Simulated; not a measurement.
Ti5Ge3 — field gradients at the nuclei

The cell is an entry of the Crystallography Open Database (COD), ions relaxed with PBE at fixed cell.

Space group P6_3/mcm (No. 193); a = 7.5370, c = 5.2230 Å, γ = 120.00°.

```
site  Wyckoff  site symmetry       x       y       z
 Ti1       4d            3.2  0.3333  0.6667  0.0000
 Ti5       6g            m2m  0.2498  0.0000  0.2500
  Ge       6g            m2m  0.6101  0.0000  0.2500
```

One atom of each set is listed.

All values are calculated (DFT, PBE, plane waves and PAW (field gradients read without the response of the frozen cores, which leaves them typically 4 to 6 % off), scalar-relativistic, 420 eV cutoff, Γ-centred 5×5×7 k-points, Fermi–Dirac smearing 0.05 eV), not measured.

C_Q = eQV_zz/h, which is 24.18 MHz for Q = 1 b and V_zz = 10²¹ V/m²; η = (V_xx − V_yy)/V_zz.

⁴⁹Ti: I = 7/2, Q = 247.0 mb; Ge-73: I = 9/2, Q = -196.0 mb. Nuclear quadrupole moments: year-2017 set (Pyykkö).

```
site  atoms                                first shell  V_zz (10²¹ V/m²)     η  C_Q (MHz)
 Ti1      4        8 Ti at 2.61–3.16 Å, 6 Ge at 2.67 Å             -1.78  0.00      -10.6
 Ti5      6  5 Ge at 2.58–2.82 Å, 10 Ti at 3.16–3.26 Å             -3.73  0.09      -22.3
  Ge      6        9 Ti at 2.58–2.82 Å, 2 Ge at 3.09 Å              7.58  0.66      -35.9
```

An axis of threefold or higher order runs through Ti1, so V_zz lies along it and η is zero.

With no gap above 0.1 eV, as in a metal, the gradients converge slowly in k; expect changes of a tenth or more on a denser mesh.

The relaxation (5 steps) took 53 s of wall time (52 s of CPU time) and 0.95 GiB at its peak, on 1 thread of AMD EPYC 9R45 (Zen 5) (x86_64; 16 cores open to the job, memory cap 3.0 GiB, no GPU), a shared host with a load of 0.1 a core.
